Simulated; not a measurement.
A 5-atom cell of SrMg2Sb2 started from a crystallographic database was relaxed with 4 functionals in a PAW code, cell and atoms free, the symmetry of the start kept (meshes: PBE 6×6×4, r2SCAN 6×6×4, PBEsol 6×6×4, LDA 6×6×4). No spin polarisation and no zero-point or thermal motion.

The PBE result:
```
CELL_PARAMETERS angstrom
4.74800 0.00000 0.00000
-2.37400 4.11189 0.00000
0.00000 0.00000 7.87556
ATOMIC_POSITIONS crystal
Sr 0.00000 0.00000 0.00000
Mg 0.33333 0.66667 0.62755
Mg 0.66667 0.33333 0.37245
Sb 0.33333 0.66667 0.25626
Sb 0.66667 0.33333 0.74374
```

Space group P-3m1 (No. 164), trigonal; a = 4.748 Å, c = 7.876 Å in the conventional setting, 30.75 Å³ an atom. Sr has 6 Sb at 3.40 Å; Mg has 4 Sb at 2.89–2.92 Å; Sb has 4 Mg at 2.89–2.92 Å and 3 Sr at 3.40 Å.

(1) Order the functionals by the relaxed volume, smallest first.
A. PBE
B. LDA
C. PBEsol
D. r2SCAN

(2) How does the cell change with r2SCAN?

(3) What lattice does LDA give?

(4) Held at the r2SCAN cell, what mean stress do LDA and PBE find, and does its sign point to their own minimum?

## Answers

(1) B (28.57 Å³/atom), C (29.61 Å³/atom), D (30.39 Å³/atom), A (30.75 Å³/atom).

(2) a = 4.724 Å, c = 7.862 Å; the volume differs by -1.2 % from PBE's. Around Sr lie 6 Sb at 3.40 Å; around Mg lie 4 Sb at 2.87–2.90 Å; around Sb lie 4 Mg at 2.87–2.90 Å and 3 Sr at 3.40 Å.

(3) a = 4.644 Å, c = 7.647 Å; the volume differs by -7.1 % from PBE's. Sr is surrounded by 6 Sb at 3.31 Å; Mg is surrounded by 4 Sb at 2.83–2.87 Å; Sb is surrounded by 4 Mg at 2.83–2.87 Å and 3 Sr at 3.31 Å.

(4) Yes. LDA -2.32 GPa, and its relaxed volume is -6.0 % from r2SCAN's; PBE +0.56 GPa, and its relaxed volume is +1.2 % from r2SCAN's. Compression counts positive, so a positive stress asks for a larger cell.

Wall times with 5 atoms in the input: LDA single point, 3.1 s; PBE band structure, 6 s; PBEsol relaxation, 8.3 s; LDA relaxation, 9.2 s; PBE relaxation, 9.9 s; r2SCAN relaxation, 20 s. They ran on 2 threads of AMD EPYC 7R13 (Zen 3). Launch command: `dft run input.yaml --threads 2 --pin off --max-ram 20275MiB --backend cpu --events-out ev --progress --plain --runs-dir out`. This isn't a like-for-like benchmark. The hosts were shared, and the program was a development build.
